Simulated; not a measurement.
# ThTe: a single-point run

Wanted: a converged single-point run for ThTe, and a check of what comes out. The structure is shown as the input types it.

Method: DFT, PBE, all-electron LAPW, scalar-relativistic.

## (1) The structure to begin with

It takes space group P4/mmm (No. 123, tetragonal). Conventional cell: a = 3.753 Å, b = 3.753 Å, c = 3.980 Å, α = 90.00°, β = 90.00°, γ = 90.00°. Th (site symmetry 4/mmm) has 8 Te at 3.32 Å and 4 Th at 3.75 Å as nearest neighbours. Te (site symmetry 4/mmm) is surrounded by 8 Th at 3.32 Å.

Structure file:

```
CELL_PARAMETERS angstrom
3.75268 0.00000 0.00000
0.00000 3.75268 0.00000
0.00000 0.00000 3.98008
ATOMIC_POSITIONS crystal
Th 0.00000 0.00000 0.00000
Te 0.50000 0.50000 0.50000
```

## (2) The run

Input file input.yaml:

```yaml
crystal:
  lattice:
    - [3.7526822459, 0.0, 0.0]
    - [0.0, 3.7526822459, 0.0]
    - [0.0, 0.0, 3.98008]
  atoms:
    - { symbol: Th, position: [0.0, 0.0, 0.0] }
    - { symbol: Te, position: [0.5, 0.5, 0.5] }
kpoints:
  mp_grid: { grid: [1, 1, 1] }
scf:
  occupations: { method: fermi_dirac, width: 0.05 }
  max_iter: 80
hamiltonian:
  xc: pbe
  pseudopotentials: { kind: all_electron, lapw: { basis_error: 0.0005 } }
output:
  forces: true
  stress: true
  eigenvalues: true
```

The run is started by

```bash
> dft run input.yaml --threads 1 --pin off --max-ram 2048MiB --backend cpu --events-out ev --progress --plain --runs-dir out
```

**Question.** How will this run end, and is anything wrong with its input?

The program finished normally. It gives a pressure of 24 GPa, which is large; a structure far from rest gives such values too, whatever the setting.

In the input, kpoints.mp_grid.grid is [1, 1, 1]. Band dispersion is ignored when only one k-point is used.

The test: set kpoints.mp_grid.grid to [9, 9, 9].

Time and hardware: of two timed runs behind this (inputs of 2 atoms), the shorter took 1.7 s of wall time and the longer 13 s, on one thread of AMD EPYC 9R14 (Zen 4). The hosts were shared with other jobs. The program was a development build.
